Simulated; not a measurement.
# ZnS with oxygen replacing S — gradients around a point defect

Defect: oxygen replacing S, neutral cell, 48 atoms; a supercell of ZnS (space group P6_3mc) built from a COD entry (the entry's cell lengths or inner coordinates differ somewhat from later room-temperature determinations), with all atoms left at the host's positions.

```cif
data_Zn24S23O
_symmetry_space_group_name_H-M 'P3m1'
_symmetry_Int_Tables_number 156
_cell_length_a 7.6240
_cell_length_b 7.6240
_cell_length_c 18.6900
_cell_angle_alpha 90.000
_cell_angle_beta 90.000
_cell_angle_gamma 120.000
loop_
_atom_site_label
_atom_site_type_symbol
_atom_site_symmetry_multiplicity
_atom_site_Wyckoff_symbol
_atom_site_fract_x
_atom_site_fract_y
_atom_site_fract_z
Zn1 Zn 3 d 0.6667 0.8333 0.0000
Zn2 Zn 1 c 0.6667 0.3333 0.0000
Zn5 Zn 3 d 0.6667 0.8333 0.5000
Zn6 Zn 1 c 0.6667 0.3333 0.5000
Zn9 Zn 3 d 0.8333 0.1667 0.1667
Zn12 Zn 1 b 0.3333 0.6667 0.1667
Zn13 Zn 1 a 0.0000 0.0000 0.6667
Zn14 Zn 3 d 0.0000 0.5000 0.6667
Zn17 Zn 1 a 0.0000 0.0000 0.3333
Zn18 Zn 3 d 0.0000 0.5000 0.3333
Zn21 Zn 3 d 0.8333 0.1667 0.8333
Zn24 Zn 1 b 0.3333 0.6667 0.8333
S25 S 3 d 0.6667 0.8333 0.1250
S26 S 1 c 0.6667 0.3333 0.1250
S29 S 3 d 0.6667 0.8333 0.6250
S30 S 1 c 0.6667 0.3333 0.6250
S33 S 3 d 0.8333 0.1667 0.2917
S36 S 1 b 0.3333 0.6667 0.2917
S37 S 1 a 0.0000 0.0000 0.7917
S38 S 3 d 0.0000 0.5000 0.7917
O O 1 a 0.0000 0.0000 0.4583
S42 S 3 d 0.0000 0.5000 0.4583
S45 S 3 d 0.8333 0.1667 0.9583
S48 S 1 b 0.3333 0.6667 0.9583
```

One atom of each set is listed.

Computed with an electronic-structure code: DFT, PBE, plane waves and PAW, scalar-relativistic, 420 eV cutoff, Γ-centred 3×3×1 k-points, Fermi–Dirac smearing 0.01 eV.

C_Q = eQV_zz/h, which is 24.18 MHz for Q = 1 b and V_zz = 10²¹ V/m²; η = (V_xx − V_yy)/V_zz.

Moments used: Q(17O) = -25.58 mb; Q(67Zn) = 122.0 mb; Q(33S) = -69.40 mb.

The last gradient column comes from a run on the pure host: its own cell of 12 atoms at the same lattice, PBE, 8×8×2 k-points, atoms as given. Small differences can come from the two k-meshes.

**Question.** What gradients do the nuclei at and around the defect feel?

**Answer.** The run is not spin-polarised.

| site | atoms alike | distance (Å) | to the next image (Å) | V_zz (10²¹ V/m²) | η | C_Q (MHz) | V_zz (η) in the pure host |
| --- | --- | --- | --- | --- | --- | --- | --- |
| O | 1 | 0.00 | 7.62 | -0.099 | 0.00 | 0.061 | S 0.056 (0.00) |
| Zn5 | 3 | 2.33 | 5.87 | 3.31 | 0.05 | 9.77 | -0.079 (0.00) |
| Zn17 | 1 | 2.34 | 7.97 | 3.38 | 0.00 | 9.97 | 0.055 (0.00) |
| S42 | 3 | 3.81 | 3.81 | 0.86 | 0.16 | -1.44 | 0.056 (0.00) |
| S33 | 3 | 3.81 | 6.60 | 0.49 | 0.02 | -0.825 | 0.030 (0.00) |
| S29 | 3 | 3.81 | 6.60 | 0.51 | 0.20 | -0.859 | 0.15 (0.00) |
| Zn13 | 1 | 3.89 | 8.56 | 0.11 | 0.00 | 0.312 | 0.095 (0.00) |
| Zn6 | 1 | 4.47 | 4.47 | -0.042 | 0.00 | -0.123 | -0.079 (0.00) |
| Zn18 | 3 | 4.47 | 4.47 | 0.047 | 0.47 | 0.138 | 0.055 (0.00) |
| Zn2 | 1 | 9.63 | 9.63 | -0.036 | 0.00 | -0.105 | -0.079 (0.00) |
| S48 | 1 | 10.33 | 10.33 | 0.057 | 0.00 | -0.096 | 0.056 (0.00) |

The nearest sites are listed, then the nearest (where missing) and the farthest of each element: 11 of 24 sites, with |V_zz| up to 0.18 on the others.

Against the pure host, among the host's own atoms, the gradient tensor moves most on Zn17 at 2.34 Å, by 3.33 along its most changed direction (V_zz from 0.055 to 3.38); on S48, the farthest listed (10.33 Å), it moves by 0.00. On Zn5 and S42 the largest value lies along another axis than in the host, so the two V_zz can't be compared directly.

The impurity has 4 Zn at 2.33–2.34 Å.

The defect repeats with the cell of 48 atoms, so it feels its images. S42, Zn6, Zn18, Zn2 and S48 lie about as near to a second image as to the first, so V_zz and η there (zeros too) aren't those beside a lone defect. The neighbours have not yet relaxed around the defect (largest force 1.4 eV/Å), and relaxing can change the values around it severalfold.

Time and hardware: of two timed runs behind this (inputs of 12 to 48 atoms), the shorter took 49 s of wall time and the longer 77 s, on 1 to 4 threads of Arm Neoverse N1 or Arm Neoverse V1. Launch command of the longer: `dft run input.yaml --threads 1 --pin off --max-ram 3072MiB --backend cpu --events-out ev --progress --plain --runs-dir out`. The machines were shared, and the program was a development build.
